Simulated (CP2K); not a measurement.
# TaN (P1) in CP2K: settings compared, part 2 of 2

CP2K 2026.2. Earlier steps stand in the parts before.

## 3. Band structure, PBEsol

tan_bands.inp

```
&GLOBAL
  PROJECT tan_bands
  RUN_TYPE ENERGY_FORCE
  PRINT_LEVEL LOW
&END GLOBAL
&FORCE_EVAL
  METHOD QS
  STRESS_TENSOR ANALYTICAL
  &DFT
    BASIS_SET_FILE_NAME BASIS_MOLOPT_UZH
    POTENTIAL_FILE_NAME POTENTIAL_UZH
    &MGRID
      CUTOFF 675
      REL_CUTOFF 60
      NGRIDS 4
    &END MGRID
    &QS
      METHOD GPW
      EPS_DEFAULT 1.0E-9
    &END QS
    &KPOINTS
      SCHEME MONKHORST-PACK 6 6 9
      GAMMA_CENTERED T
      SYMMETRY T
      SYMMETRY_BACKEND SPGLIB
    &END KPOINTS
    &SCF
      SCF_GUESS ATOMIC
      EPS_SCF 1.0E-6
      MAX_SCF 100
      ADDED_MOS 27
      CHOLESKY OFF
      EPS_EIGVAL 1.0E-7
      &DIAGONALIZATION ON
        ALGORITHM STANDARD
      &END DIAGONALIZATION
      &MIXING ON
        METHOD BROYDEN_MIXING
        ALPHA 0.4
        BETA 1.5
        NBUFFER 8
      &END MIXING
      &SMEAR ON
        METHOD FERMI_DIRAC
        ELECTRONIC_TEMPERATURE 580.23
      &END SMEAR
    &END SCF
    &XC
      &XC_FUNCTIONAL
        &GGA_X_PBE_SOL
        &END GGA_X_PBE_SOL
        &GGA_C_PBE_SOL
        &END GGA_C_PBE_SOL
      &END XC_FUNCTIONAL
    &END XC
    &PRINT
      &KPOINTS ON
      &END KPOINTS
      &MULLIKEN ON
      &END MULLIKEN
      &MO ON
        ENERGIES T
        OCCUPATION_NUMBERS T
        &EACH
          QS_SCF 0
        &END EACH
        ADD_LAST NUMERIC
      &END MO
      &BAND_STRUCTURE
        FILE_NAME bands.bs
        ADDED_MOS 6
        &KPOINT_SET
          UNITS B_VECTOR
          NPOINTS 8
          SPECIAL_POINT X 0.00000000 0.00000000 -0.50000000
          SPECIAL_POINT GAMMA 0.00000000 0.00000000 0.00000000
          SPECIAL_POINT Y 0.50000000 0.00000000 0.00000000
        &END KPOINT_SET
        &KPOINT_SET
          UNITS B_VECTOR
          NPOINTS 8
          SPECIAL_POINT L 0.50000000 0.00000000 -0.50000000
          SPECIAL_POINT GAMMA 0.00000000 0.00000000 0.00000000
          SPECIAL_POINT Z 0.00000000 -0.50000000 0.00000000
        &END KPOINT_SET
        &KPOINT_SET
          UNITS B_VECTOR
          NPOINTS 8
          SPECIAL_POINT N 0.00000000 -0.50000000 -0.50000000
          SPECIAL_POINT GAMMA 0.00000000 0.00000000 0.00000000
          SPECIAL_POINT M 0.50000000 -0.50000000 0.00000000
        &END KPOINT_SET
        &KPOINT_SET
          UNITS B_VECTOR
          NPOINTS 8
          SPECIAL_POINT R 0.50000000 -0.50000000 -0.50000000
          SPECIAL_POINT GAMMA 0.00000000 0.00000000 0.00000000
        &END KPOINT_SET
      &END BAND_STRUCTURE
    &END PRINT
  &END DFT
  &SUBSYS
    &CELL
      A 5.5103380207 0.0000000000 0.0000000000
      B -2.5302345556 4.3142058802 0.0000000000
      C -0.6635933343 0.4645311067 2.7961087389
      PERIODIC XYZ
    &END CELL
    &COORD
      SCALED
      Ta  0.3341943600 0.6667031300 0.4993389800
      Ta  0.6662794900 0.3338462500 0.5021276400
      Ta  0.9970789400 0.9964812000 0.9991599900
      N   0.3906116900 0.9996569200 0.9968043700
      N   0.6095471400 0.6077258100 0.9983751800
      N   0.0022883800 0.3955867000 0.0041938400
    &END COORD
    &KIND Ta
      BASIS_SET DZVP-MOLOPT-PBE-GTH-q13
      POTENTIAL GTH-PBE-q13
    &END KIND
    &KIND N
      BASIS_SET DZVP-MOLOPT-PBE-GTH-q5
      POTENTIAL GTH-PBE-q5
    &END KIND
    &PRINT
      &ATOMIC_COORDINATES ON
      &END ATOMIC_COORDINATES
      &CELL ON
      &END CELL
    &END PRINT
  &END SUBSYS
  &PRINT
    &FORCES ON
    &END FORCES
    &STRESS_TENSOR ON
    &END STRESS_TENSOR
  &END PRINT
&END FORCE_EVAL
```

Potentials or basis: POTENTIAL_UZH Ta GTH-PBE-q13, N GTH-PBE-q5; DZVP-MOLOPT-PBE-GTH basis.

Launch:

```
OMP_NUM_THREADS=1 cp2k.psmp -i tan_bands.inp -o tan_bands.out
```

tan_bands.out:

```text

 CP2K| version string:                                       CP2K version 2026.2
 CP2K| Input file name                                             tan_bands.inp

 GLOBAL| Force Environment number                                              1
 GLOBAL| Basis set file name                                    BASIS_MOLOPT_UZH
 GLOBAL| Potential file name                                       POTENTIAL_UZH
 GLOBAL| MM Potential file name                                     MM_POTENTIAL
 GLOBAL| Coordinate file name                                      __STD_INPUT__
 GLOBAL| Method name                                                        CP2K
 GLOBAL| Project name                                                  tan_bands
 GLOBAL| Run type                                                   ENERGY_FORCE
 GLOBAL| FFT library                                                       FFTW3
[... 8 lines left out ...]
 GLOBAL| CPU model name                                                  UNKNOWN

 CELL| Volume [angstrom^3]:                                            66.471146
 CELL| Vector a [angstrom]:       5.510     0.000     0.000   |a| =     5.510338
 CELL| Vector b [angstrom]:      -2.530     4.314     0.000   |b| =     5.001446
 CELL| Vector c [angstrom]:      -0.664     0.465     2.796   |c| =     2.911077
 CELL| Angle (b,c), alpha [degree]:                                    75.346713
 CELL| Angle (a,c), beta  [degree]:                                   103.176679
 CELL| Angle (a,b), gamma [degree]:                                   120.391157
 CELL| Numerically orthorhombic:                                              NO
 CELL| Periodicity                                                           XYZ

 CELL_REF| Volume [angstrom^3]:                                        66.471146
 CELL_REF| Vector a [angstrom     5.510     0.000     0.000   |a| =     5.510338
 CELL_REF| Vector b [angstrom    -2.530     4.314     0.000   |b| =     5.001446
 CELL_REF| Vector c [angstrom    -0.664     0.465     2.796   |c| =     2.911077
 CELL_REF| Angle (b,c), alpha [degree]:                                75.346713
 CELL_REF| Angle (a,c), beta  [degree]:                               103.176679
 CELL_REF| Angle (a,b), gamma [degree]:                               120.391157
 CELL_REF| Numerically orthorhombic:                                          NO
 CELL_REF| Periodicity                                                       XYZ
[... 10 lines left out ...]

  Total number of            - Atomic kinds:                                   2
                             - Atoms:                                          6
                             - Shell sets:                                     6
                             - Shells:                                        39
                             - Primitive Cartesian functions:                 33
                             - Cartesian basis functions:                    135
                             - Spherical basis functions:                    117

  Maximum angular momentum of- Orbital basis functions:                        3
                             - Local part of the GTH pseudopotential:          2
                             - Non-local part of the GTH pseudopotential:      4

 MODULE QUICKSTEP: ATOMIC COORDINATES IN ANGSTROM

   Atom Kind Element         X             Y             Z       Z(eff)     Mass
      1    1 Ta   73     -0.176749      3.108253      1.396206  13.0000 180.9479
      2    1 Ta   73      2.493507      1.673535      1.404003  13.0000 180.9479
      3    1 Ta   73      2.309875      4.763166      2.793760  13.0000 180.9479
      4    2 N     7     -1.038437      4.775772      2.787173   5.0000  14.0067
      5    2 N     7      1.158607      3.085631      2.791566   5.0000  14.0067
      6    2 N     7     -0.991100      1.708591      0.011726   5.0000  14.0067

 SCF PARAMETERS         Density guess:                                    ATOMIC
                        --------------------------------------------------------
                        max_scf:                                             100
[... 104 lines left out ...]
    15 Broy./Diag. 0.40E+00    8.4     0.00000040      -204.2273418898 -1.62E-06

  *** SCF run converged in    15 steps ***

  Electronic density on regular grids:        -53.9999999866        0.0000000134
  Core density on regular grids:               53.9999999547       -0.0000000453
  Total charge density on r-space grids:       -0.0000000319
  Total charge density g-space grids:          -0.0000000319

  Overlap energy of the core charge distribution:               0.00000084443630
  Self energy of the core charge distribution:               -334.45194441678927
  Core Hamiltonian energy:                                     78.45149186788819
  Hartree energy:                                              80.00680231332669
  Exchange-correlation energy:                                -28.23315041337909
  Electronic entropic energy:                                  -0.00054208573810
  Fermi energy:                                                 0.54790123894558

  Total energy:                                              -204.22734188981283
  Total energy (extrapolated to T->0):                       -204.22707084694377

 MO| EIGENVALUES AND OCCUPATION NUMBERS FOR K POINT 1
 MO|
 MO|  Index      Eigenvalue [a.u.]        Eigenvalue [eV]             Occupation
 MO|      1              -1.963077             -53.418045               2.000000
 MO|      2              -1.962163             -53.393175               2.000000
 MO|      3              -1.946686             -52.972030               2.000000
 MO|      4              -0.776215             -21.121874               2.000000
 MO|      5              -0.775585             -21.104733               2.000000
 MO|      6              -0.762508             -20.748896               2.000000
[... 826 lines left out ...]
 MO|     53               1.316229              35.816422               0.000000
 MO|     54               1.345634              36.616573               0.000000
 MO| Sum:                                                              54.155783
 MO| E(Fermi):            0.547901 a.u.         14.909151 eV

 [... the levels of further k-points ...]

 !-----------------------------------------------------------------------------!
                     Mulliken Population Analysis

 #  Atom  Element  Kind  Atomic population                           Net charge
       1     Ta       1         12.678555                              0.321445
       2     Ta       1         12.683711                              0.316289
       3     Ta       1         12.602718                              0.397282
       4     N        2          5.369019                             -0.369019
       5     N        2          5.250987                             -0.250987
       6     N        2          5.415010                             -0.415010
 # Total charge                             54.000000                  0.000000

 !-----------------------------------------------------------------------------!

 KPOINTS| Band Structure Calculation
 KPOINTS| Number of k-point sets                                               4
 KPOINTS| Number of added MOs/bands                                            6
 KPOINTS| Number of k-points in set    1                                      17
 KPOINTS| In units of b-vector [2pi/Bohr]
 KPOINTS| Special point     1           X     0.000000     0.000000    -0.500000
 KPOINTS| Special point     2       GAMMA     0.000000     0.000000     0.000000
 KPOINTS| Special point     3           Y     0.500000     0.000000     0.000000
 KPOINTS| Number of k-points in set    2                                      17
 KPOINTS| In units of b-vector [2pi/Bohr]
 KPOINTS| Special point     1           L     0.500000     0.000000    -0.500000
 KPOINTS| Special point     2       GAMMA     0.000000     0.000000     0.000000
 KPOINTS| Special point     3           Z     0.000000    -0.500000     0.000000
 KPOINTS| Number of k-points in set    3                                      17
 KPOINTS| In units of b-vector [2pi/Bohr]
 KPOINTS| Special point     1           N     0.000000    -0.500000    -0.500000
 KPOINTS| Special point     2       GAMMA     0.000000     0.000000     0.000000
 KPOINTS| Special point     3           M     0.500000    -0.500000     0.000000
 KPOINTS| Number of k-points in set    4                                       9
 KPOINTS| In units of b-vector [2pi/Bohr]
 KPOINTS| Special point     1           R     0.500000    -0.500000    -0.500000
 KPOINTS| Special point     2       GAMMA     0.000000     0.000000     0.000000

 ENERGY| Total FORCE_EVAL ( QS ) energy [hartree]           -204.227342289787600

 FORCES| Atomic forces [hartree/bohr]
 FORCES|   Atom     x               y               z               |f|
 FORCES|      1 -3.33940382E-02 -4.90624702E-02  3.48126040E-02   6.88055606E-02
 FORCES|      2  2.12940877E-02 -4.30341835E-02  5.69380249E-02   7.44803182E-02
 FORCES|      3  1.90860115E-02 -1.21962401E-02  9.09794693E-04   2.26683002E-02
 FORCES|      4 -1.20842801E-02  4.45690477E-02 -5.35512712E-02   7.07118694E-02
 FORCES|      5 -2.64668140E-03  4.29196708E-02 -4.82545204E-02   6.46343701E-02
 FORCES|      6  7.70275043E-03  1.68477167E-02  9.21278042E-03   2.06894477E-02
 FORCES| Sum    -4.21499690E-05  4.35414160E-05  6.74125032E-05
 FORCES| Total atomic force                                       9.06472304E-05

 STRESS| Analytical stress tensor [bar]
 STRESS|                        x                   y                   z
 STRESS|      x       -1.21069618580E+04  -1.06410741855E+05   3.65578271111E+05
 STRESS|      y       -1.06410741855E+05   2.83610559752E+05  -3.92437197307E+05
 STRESS|      z        3.65578271111E+05  -3.92437197307E+05   4.81922271342E+05
 STRESS| 1/3 Trace                                             2.51141956412E+05
 STRESS| Determinant                                          -1.26182048682E+16

 STRESS| Eigenvectors and eigenvalues of the analytical stress tensor [bar]
 STRESS|                        1                   2                   3
 STRESS| Eigenvalues  -2.30166337876E+05   5.93133929478E+04   9.24278814164E+05
 STRESS|      x           0.796188989896      0.486311649950      0.359977876391
 STRESS|      y          -0.254409771136      0.808888617729     -0.530070629690
 STRESS|      z          -0.548961529361      0.330454510080      0.767750647053
```

Wall time 2.5 min (1 thread of Arm Neoverse V2, shared host); peak memory 0.68 GiB.

Results:

* Free energy: -5557.3086 eV
* Pressure: 25.1 GPa
* Largest force: 3.830 eV/Å
* Band gap on the k mesh: none (metal or under the smearing width)
* Mulliken charges: Ta +0.32, +0.40; N -0.37, -0.25, -0.42 e

Forces on the atoms (eV/Å):
```
Ta  -1.717 -2.523  1.790
Ta   1.095 -2.213  2.928
Ta   0.981 -0.627  0.047
N   -0.621  2.292 -2.754
N   -0.136  2.207 -2.481
N    0.396  0.866  0.474
```

Levels at the corners of the path, in eV from the Fermi level:
```tsv
point	band 24	band 25	band 26	band 27	band 28	band 29	band 30	band 31
X	-4.29	-2.51	-1.97	0.86	1.36	1.99	2.25	3.01
Γ	-3.65	-3.41	-1.80	-0.79	-0.36	0.31	0.39	1.61
Y	-3.61	-3.17	-2.22	-1.43	0.43	0.60	1.30	2.06
L	-4.06	-2.82	-0.93	-0.15	0.44	1.33	2.71	3.78
Γ	-3.65	-3.41	-1.80	-0.79	-0.36	0.31	0.39	1.61
Z	-4.01	-2.60	-2.01	-1.78	0.33	0.97	1.48	1.76
N	-4.30	-2.59	-0.97	-0.22	0.28	1.27	3.27	3.79
Γ	-3.65	-3.41	-1.80	-0.79	-0.36	0.31	0.39	1.61
M	-3.89	-2.52	-2.17	-1.79	0.13	0.59	1.22	2.39
R	-4.22	-2.14	-1.13	-0.66	0.92	1.47	2.61	3.52
Γ	-3.65	-3.41	-1.80	-0.79	-0.36	0.31	0.39	1.61
```

Caveat: Mulliken charges move with the basis; the potentials were made for another functional, which shifts forces and pressure; spin-orbit coupling is left out, which moves the levels of the heavy elements; the basis of atomic orbitals isn't converged, which shifts pressures, moduli and gaps.

## 4. Band structure, TPSS

Changes to tan_bands.inp since step 3:

```diff
@@ -49,6 +49,6 @@
       &XC_FUNCTIONAL
-        &GGA_X_PBE_SOL
-        &END GGA_X_PBE_SOL
-        &GGA_C_PBE_SOL
-        &END GGA_C_PBE_SOL
+        &MGGA_X_TPSS
+        &END MGGA_X_TPSS
+        &MGGA_C_TPSS
+        &END MGGA_C_TPSS
       &END XC_FUNCTIONAL
```

Launch:

```
OMP_NUM_THREADS=1 cp2k.psmp -i tan_bands.inp -o tan_bands.out
```

Run time: 5.6 min. Hardware: 1 thread of Arm Neoverse V2, shared host; peak memory 0.68 GiB.

The run converged. Its results:

```yaml
Free_energy: -5563.5312 eV
Pressure: 32.3 GPa
Largest_force: 3.950 eV/Å
Band_gap_on_the_k_mesh: none (metal or under the smearing width)
Mulliken_charges: Ta +0.34, +0.38; N -0.38, -0.25, -0.42 e
```

Forces in eV/Å, atoms in the order of the input:
```
Ta  -1.743 -2.638  1.847
Ta   1.190 -2.289  2.991
Ta   1.094 -0.650  0.038
N   -0.569  2.347 -2.960
N   -0.241  2.212 -2.537
N    0.260  1.020  0.621
```

Stress tensor (GPa, compression positive):
```
  4.52 -10.59  38.49
-10.59  35.42 -40.72
 38.49 -40.72  56.82
```

Levels at the corners of the path, in eV from the Fermi level:
```
point  band 25  band 26  band 27  band 28  band 29  band 30
    X    -2.55    -2.02     0.85     1.35     1.99     2.27
    Γ    -3.49    -1.79    -0.80    -0.37     0.36     0.43
    Y    -3.22    -2.25    -1.44     0.47     0.62     1.36
    L    -2.86    -0.97    -0.18     0.46     1.34     2.76
    Γ    -3.49    -1.79    -0.80    -0.37     0.36     0.43
    Z    -2.65    -2.04    -1.81     0.36     0.98     1.53
    N    -2.62    -1.02    -0.24     0.28     1.30     3.27
    Γ    -3.49    -1.79    -0.80    -0.37     0.36     0.43
    M    -2.55    -2.18    -1.84     0.17     0.61     1.23
    R    -2.16    -1.19    -0.68     0.95     1.47     2.65
    Γ    -3.49    -1.79    -0.80    -0.37     0.36     0.43
```

Caveat: Mulliken charges move with the basis; the potentials were made for another functional, which shifts forces and pressure; the pressure on the cell as given is tens of GPa; spin-orbit coupling is left out, which moves the levels of the heavy elements; the basis of atomic orbitals isn't converged, which shifts pressures, moduli and gaps.

## 5. Overview

| level | gap on the mesh (eV) | pressure (GPa) | largest force (eV/Å) |
| --- | --- | --- | --- |
| LDA | none | 22.0 | 3.84 |
| PBEsol | none | 25.1 | 3.83 |
| TPSS | none | 32.3 | 3.95 |

Alike in all rows: task band structure; potentials or basis POTENTIAL_UZH Ta GTH-PBE-q13, N GTH-PBE-q5; DZVP-MOLOPT-PBE-GTH basis; no spin polarisation; cell as given; k mesh 6 × 6 × 9; smearing fermi-dirac 0.05 eV.

Caveats: the potentials were made for another functional, which shifts forces and pressure; spin-orbit coupling is left out, which moves the levels of the heavy elements; the basis of atomic orbitals isn't converged, which shifts pressures, moduli and gaps; the pressure on the cell as given is tens of GPa (some runs).

Absolute energies hang on the potentials; compare differences alone.
